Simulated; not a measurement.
# Ga2AsP (R3m): reference runs

How does Ga2AsP come out in PBEsol? The cell is run as given and disturbed.

Everything below comes from runs of the program. Logs are shortened: lines on timing, memory, paths and dates and some standing lists are left out, and cuts for length are marked.

## 1. Starting point

The structure is trigonal, space group R3m (No. 160). Conventional cell: a = 3.930 Å, b = 3.930 Å, c = 19.252 Å, α = 90.00°, β = 90.00°, γ = 120.00°. As (site symmetry 3m) has 4 Ga at 2.42 to 2.45 Å as nearest neighbours. Ga (site symmetry 3m) is surrounded by 1 P at 2.36 Å and 3 As at 2.42 Å. Ga (site symmetry 3m) is surrounded by 3 P at 2.39 Å and 1 As at 2.45 Å. Around P (site symmetry 3m) lie 4 Ga at 2.36 to 2.39 Å.

The cell comes from a database or a generator and needn't be the stable form of this composition.

## 2. Single point, PBEsol

input.yaml reads:

```yaml
crystal:
  lattice:
    - [1.965109438, 1.134556463, 6.4172648725]
    - [-1.965109438, 1.134556463, 6.4172648725]
    - [0.0, -2.269112926, 6.4172648725]
  atoms:
    - { symbol: As, position: [0.87506653, 0.87506653, 0.87506653] }
    - { symbol: Ga, position: [0.49750896, 0.49750896, 0.49750896] }
    - { symbol: Ga, position: [0.0024443, 0.0024443, 0.0024443] }
    - { symbol: P, position: [0.37498022, 0.37498022, 0.37498022] }
kpoints:
  mp_grid: { grid: [8, 8, 8] }
scf:
  occupations: { method: fermi_dirac, width: 0.05 }
hamiltonian:
  xc: pbesol
  pseudopotentials: { kind: all_electron, lapw: { basis_error: 0.001 } }
output:
  forces: true
  stress: true
  eigenvalues: true
  populations: true
```

Potentials or basis: all-electron LAPW, scalar-relativistic.

Command:

```
$ dft run input.yaml --threads 2 --pin off --max-ram 8192MiB --backend cpu --events-out ev --progress --plain --runs-dir out
```

What it wrote:

```text
Warning: RAYON_NUM_THREADS=2 ignored (pool sized by the plan → 2); use --threads N
As: projections on atomic orbitals take those of the free atom 1s2 2s2 2p6 3s2 3p6 3d10 4s2 4p3, of charge +0.00 (hamiltonian.pseudopotentials.projection_atoms)
Ga: projections on atomic orbitals take those of the free atom 1s2 2s2 2p6 3s2 3p6 3d10 4s2 4p1, of charge +0.00 (hamiltonian.pseudopotentials.projection_atoms)
P: projections on atomic orbitals take those of the free atom 1s2 2s2 2p6 3s2 3p3, of charge +0.00 (hamiltonian.pseudopotentials.projection_atoms)
LAPW: plane waves up to 9.224 Å⁻¹, error target 1.0e-3 eV per atom; small_component_spin mean_spin; P in spheres of 1.138 Å, 13 of its electrons in bands, Dirac shells []; Ga in spheres of 1.221 Å, 21 of its electrons in bands, Dirac shells []; As in spheres of 1.202 Å, 23 of its electrons in bands, Dirac shells [] (how accurate: hamiltonian.pseudopotentials.lapw.basis_error, Limitations)
Engine: dft, aarch64-unknown-linux-gnu
Pseudopotentials: kind: all_electron
Pseudopotential: As, LAPW, valence charge 23, lapw/all_electron/scalar/gaussian/As, Koelling and Harmon's equation, gaussian nucleus
Pseudopotential: Ga, LAPW, valence charge 21, lapw/all_electron/scalar/gaussian/Ga, Koelling and Harmon's equation, gaussian nucleus
Pseudopotential: P, LAPW, valence charge 13, lapw/all_electron/scalar/gaussian/P, Koelling and Harmon's equation, gaussian nucleus
Functional definition: PBEsol
  exchange = pbesol_x
  correlation = pbesol_c
Crystal: 4 atoms, lattice volume = 85.845 Å³
Basis set: ecut = 324.17889238102606 eV, 1105 PW (Γ), FFT grids on a1−a3, a2−a3, a3, exchange–correlation at level 2
Bands: 47, of which v1, the nominal top of the filled ones, is band 39 counted from 1 (38 counted from 0)
Symmetry: 6 space group operations
Space group: R3m (ITA 160), of the structure as read, at distance tolerance 4.4e-5 Å
k-points: 65 of 512 (time reversal used)
Non-local potential: As, projectors of the file, none
Non-local potential: Ga, projectors of the file, none
Non-local potential: P, projectors of the file, none
Initial density: superposition of atomic densities (chi_scale 0.1, normalization cell, long waves kept (reshape's long-wave potential 0.07 eV rms))
Initial wavefunctions: plane waves of lowest kinetic energy (no species holds an atomic orbital)
Functional: x = pbesol(κ = 0.804, μ = 0.12345679012345678), c = pbesol(β = 0.046)
iter 1 solved again at ethr=1.69e-3 eV; its pass at ethr=1.00e-1 eV (dr2=1.32e0 eV) is discarded
SCF iter   1: F=—  HF=-176496.140962 eV  |F-HF|=—  |Δ(HF+E_count)|=         —  Δρ=3.39e-2  dr2=1.32e0  ethr=1.69e-3  ⟨swp⟩=2.0  Hψ=19471  notcnv=0
preconditioner: auto → Resta (q_TF=auto, 2.685 Å⁻¹)  ε∞=3.6  [insulator: Δε(μ)=1.193 eV  Ē_g=14.979 eV  σ=0.050 eV  W_gap=1.00  n_scr=28 (ndim 8)  ℏωp=24.0 eV  f_vac=0.066  D(μ)=0.00/eV (n_scr^D=0)  ε∞_Penn≈3.6]
SCF iter   2: F=—  HF=-176495.781036 eV  |F-HF|=—  |Δ(HF+E_count)|=   3.60e-1  Δρ=1.83e-2  dr2=3.61e-1  ethr=1.69e-3  ⟨swp⟩=2.1  Hψ=8992  notcnv=0
SCF iter   3: F=—  HF=-176495.716085 eV  |F-HF|=—  |Δ(HF+E_count)|=   6.50e-2  Δρ=8.16e-3  dr2=8.08e-2  ethr=4.63e-4  ⟨swp⟩=2.0  Hψ=8981  notcnv=0
SCF iter   4: F=—  HF=-176495.680216 eV  |F-HF|=—  |Δ(HF+E_count)|=   3.59e-2  Δρ=2.91e-3  dr2=1.29e-2  ethr=1.04e-4  ⟨swp⟩=2.0  Hψ=8966  notcnv=0
iter 5 solved again at ethr=1.26e-6 eV; its pass at ethr=1.65e-5 eV (dr2=9.85e-4 eV) is discarded
SCF iter   5: F=—  HF=-176495.678524 eV  |F-HF|=—  |Δ(HF+E_count)|=         —  Δρ=8.47e-4  dr2=9.83e-4  ethr=1.26e-6  ⟨swp⟩=2.0  Hψ=14717  notcnv=0
the basis was enlarged: its passes take 219.3 KiB over the memory plan, 2 of 2 planned eigensolver slots
SCF iter   6: F=—  HF=-176495.679036 eV  |F-HF|=—  |Δ(HF+E_count)|=   5.12e-4  Δρ=3.54e-4  dr2=1.25e-4  ethr=1.26e-6  ⟨swp⟩=3.0  Hψ=8689  notcnv=0
SCF iter   7: F=—  HF=-176495.679172 eV  |F-HF|=—  |Δ(HF+E_count)|=   1.36e-4  Δρ=9.46e-5  dr2=9.38e-6  ethr=1.60e-7  ⟨swp⟩=3.0  Hψ=8909  notcnv=0
SCF iter   8: F=—  HF=-176495.679169 eV  |F-HF|=—  |Δ(HF+E_count)|=   2.84e-6  Δρ=4.00e-5  dr2=1.45e-6  ethr=1.20e-8  ⟨swp⟩=3.0  Hψ=8937  notcnv=0
SCF iter   9: F=—  HF=-176495.679172 eV  |F-HF|=—  |Δ(HF+E_count)|=   3.46e-6  Δρ=1.18e-5  dr2=1.97e-7  ethr=1.85e-9  ⟨swp⟩=3.0  Hψ=8991  notcnv=0
SCF iter  10: F=-176495.679172 eV  HF=-176495.679172 eV  |F-HF|=7.26e-8  |Δ(HF+E_count)|=   6.32e-7  Δρ=8.40e-6  dr2=5.12e-8  ethr=2.52e-10  ⟨swp⟩=3.0  Hψ=9074  notcnv=0
SCF 1 converged in 10 iterations: F = -176495.679172 eV  dr2 = 5.12e-8
SCF converged after 10 iterations
Free energy (F): -176495.679172 eV
Harris-Foulkes:  -176495.679172 eV  (|F-HF|=7.26e-8)
Internal energy: -176495.679171 eV  (E = F + TS)
E sigma→0 (E₀):  -176495.679172 eV
Entropy (-TS):   -0.000001 eV (-0.000 meV/atom)
Fermi energy:    9.397819 eV
--- Per-component energies (eV) ---
  E_band       = -3918.265910
  E_kinetic    = 179959.385935
  E_xc         = -6892.424153
  E_electrostatic = -349562.640952  (all electrons and nuclei)
  E_smearing   = -0.000001  (= −TS)
  E_closure    = 0.000000  (closes the sum)
  E_atoms      = -176476.740835  (free atoms, spherical and without spin; not in F)
  Σ components = -176495.679172   (vs F -176495.679172, Δ=0.00e0)
  Basis errors (estimates in eV, not in F): energy 3.5e-4 per atom: plane waves 3.1e-4 (1.8e-4 summed), levels above the bands 1.7e-62, relativity 6.1e-9, radial functions 4.3e-5, core shells 1.1e-10; eigenvalues (radial functions only) 9.6e-7; not estimated: angular momenta, meshes, grids; target (lapw.basis_error) 1.0e-3; muffin-tin radii P 1.138 Å, Ga 1.221 Å, As 1.202 Å
--- Forces (eV/Å), atoms counted from 1 ---
  atom   1  As    -0.00000000    -0.00000000     0.02324669
  atom   2  Ga     0.00000000     0.00000000    -0.01286817
  atom   3  Ga     0.00000000     0.00000000     0.01213815
  atom   4  P      0.00000000    -0.00000000    -0.02251416
  max |Σ_I F_I| component: 2.51e-6 eV/Å
--- Stress (GPa, compression-positive) ---
       -0.430604       0.000000       0.000000
        0.000000      -0.430604       0.000000
        0.000000       0.000000      -0.372065
  P = ⅓ Tr σ = -0.4111 GPa (-4.111 kbar)
--- Band table (eV; the first three rows and the last of 65) ---
  k-point 0: bands = ["-175.3175", "-158.8162", "-134.3768", "-134.2260", "-118.8826", "-118.8766", "-118.8766", "-109.5564", "-109.5564", "-109.5516", "-85.2854", "-85.2755", "-85.2755", "-85.1313", "-85.1313", "-85.1222", "-26.1419", "-26.1387", "-26.1387", "-26.1285", "-26.1285", "-5.9617", "-5.8995", "-5.8995", "-5.8277", "-5.8277", "-5.8040", "-5.7536", "-5.7536", "-5.6801", "-5.6801", "-3.8047", "-1.8594", "2.1500", "7.6077", "7.6077", "8.8028", "8.9045", "8.9045", "9.8344", "10.0867", "12.5276", "12.5276", "12.6205", "13.4816", "13.4816", "16.5992"]
  k-point 1: bands = ["-175.3175", "-158.8162", "-134.3768", "-134.2260", "-118.8826", "-118.8766", "-118.8766", "-109.5564", "-109.5564", "-109.5516", "-85.2854", "-85.2755", "-85.2755", "-85.1313", "-85.1313", "-85.1222", "-26.1418", "-26.1388", "-26.1386", "-26.1286", "-26.1284", "-5.9619", "-5.9054", "-5.8947", "-5.8301", "-5.8264", "-5.8035", "-5.7577", "-5.7494", "-5.6829", "-5.6800", "-3.6275", "-1.7420", "2.2596", "6.4751", "7.3134", "7.3968", "8.4838", "8.4941", "10.8790", "11.1708", "12.3256", "13.0664", "13.1026", "13.4207", "14.0277", "16.9612"]
  k-point 2: bands = ["-175.3175", "-158.8162", "-134.3768", "-134.2260", "-118.8826", "-118.8766", "-118.8766", "-109.5564", "-109.5564", "-109.5516", "-85.2854", "-85.2755", "-85.2755", "-85.1313", "-85.1313", "-85.1222", "-26.1415", "-26.1389", "-26.1384", "-26.1286", "-26.1280", "-5.9671", "-5.9162", "-5.8839", "-5.8351", "-5.8227", "-5.8097", "-5.7577", "-5.7398", "-5.6893", "-5.6788", "-3.1215", "-1.4428", "2.4449", "5.0531", "5.4209", "6.9835", "7.6610", "7.7677", "11.1735", "11.6181", "12.4049", "14.0730", "14.2212", "14.5401", "15.2920", "16.1906"]
  k-point 64: bands = ["-175.3175", "-158.8162", "-134.3768", "-134.2260", "-118.8826", "-118.8766", "-118.8766", "-109.5564", "-109.5564", "-109.5516", "-85.2854", "-85.2755", "-85.2755", "-85.1313", "-85.1313", "-85.1222", "-26.1419", "-26.1387", "-26.1387", "-26.1285", "-26.1285", "-5.9532", "-5.8980", "-5.8980", "-5.8253", "-5.8253", "-5.8188", "-5.7570", "-5.7570", "-5.6808", "-5.6808", "-3.2071", "-2.9054", "4.6406", "4.9329", "7.8496", "7.8496", "8.4446", "8.4446", "10.3078", "10.7652", "13.1938", "13.1938", "13.6886", "13.6886", "14.5915", "15.1313"]
--- Löwdin populations: 4 sites ---
  site symbol       q [e]
     0     As     32.9984
     1     Ga     30.9657
     2     Ga     30.9258
     3      P     15.0272
  spilling = 0.000753 (of n_electrons = 110.000000)
```

Run time: 83 s. Hardware: 2 threads of Arm Neoverse V1, shared host; peak memory 0.76 GiB.

Results:

* Free energy: -176495.6792 eV
* Pressure: -0.4 GPa
* Largest force: 0.023 eV/Å
* Band gap on the k mesh: 0.93 eV, direct

Forces on the atoms (eV/Å):
```
As   0.000  0.000  0.023
Ga   0.000  0.000 -0.013
Ga   0.000  0.000  0.012
P    0.000  0.000 -0.023
```

A k mesh can miss the band edges. Expect the measured gap to be larger: semilocal functionals such as PBEsol lack the derivative discontinuity.

## 3. Single point, PBEsol (atoms moved at random, drawn with an rms of 0.05 Å)

input.yaml reads:

```yaml
crystal:
  lattice:
    - [1.965109438, 1.134556463, 6.4172648725]
    - [-1.965109438, 1.134556463, 6.4172648725]
    - [0.0, -2.269112926, 6.4172648725]
  atoms:
    - { symbol: As, position: [0.871775, 0.883062, 0.869879] }
    - { symbol: Ga, position: [0.500478, 0.4881, 0.501686] }
    - { symbol: Ga, position: [-0.008433, 0.01256, 0.009583] }
    - { symbol: P, position: [0.369136, 0.374048, 0.38261] }
kpoints:
  mp_grid: { grid: [8, 8, 8] }
scf:
  occupations: { method: fermi_dirac, width: 0.05 }
hamiltonian:
  xc: pbesol
  pseudopotentials: { kind: all_electron, lapw: { basis_error: 0.001 } }
output:
  forces: true
  stress: true
  eigenvalues: true
  populations: true
```

Potentials or basis: all-electron LAPW, scalar-relativistic.

Command:

```
$ dft run input.yaml --threads 2 --pin off --max-ram 8192MiB --backend cpu --events-out ev --progress --plain --runs-dir out
```

Wall time 6.6 min (2 threads of Arm Neoverse V1, shared host); peak memory 2.2 GiB.

Results (log left out):

* Free energy: -176495.6475 eV
* Pressure: -0.3 GPa
* Largest force: 0.621 eV/Å
* Band gap on the k mesh: 0.72 eV, direct

Forces on the atoms (eV/Å):
```
As   0.457 -0.353  0.231
Ga  -0.464  0.319  0.223
Ga   0.272 -0.043 -0.424
P   -0.264  0.077 -0.030
```

Stress tensor (GPa, compression positive):
```
 0.17 -0.28  0.28
-0.28 -0.55 -0.29
 0.28 -0.29 -0.53
```

Levels at points of the mesh, in eV from the valence-band top:
```
              k point  band 37  band 38  band 39  band 40  band 41  band 42
   (0.00, 0.00, 0.00)    -0.24    -0.16     0.00     0.72     1.07     3.39
  (0.00, 0.00, -0.50)    -3.34    -2.61    -1.98     1.69     2.24     4.38
  (0.00, -0.50, 0.00)    -3.33    -2.65    -1.90     1.63     2.42     4.45
 (0.00, -0.50, -0.50)    -2.91    -1.37    -1.26     0.91     1.19     1.51
  (-0.50, 0.00, 0.00)    -3.37    -2.59    -1.97     1.72     2.27     4.42
 (-0.50, 0.00, -0.50)    -2.94    -1.32    -1.27     0.92     1.18     1.54
 (-0.50, -0.50, 0.00)    -2.91    -1.35    -1.28     0.92     1.17     1.50
(-0.50, -0.50, -0.50)    -1.23    -0.65    -0.37     1.13     1.80     3.95
```

A k mesh can miss the band edges.
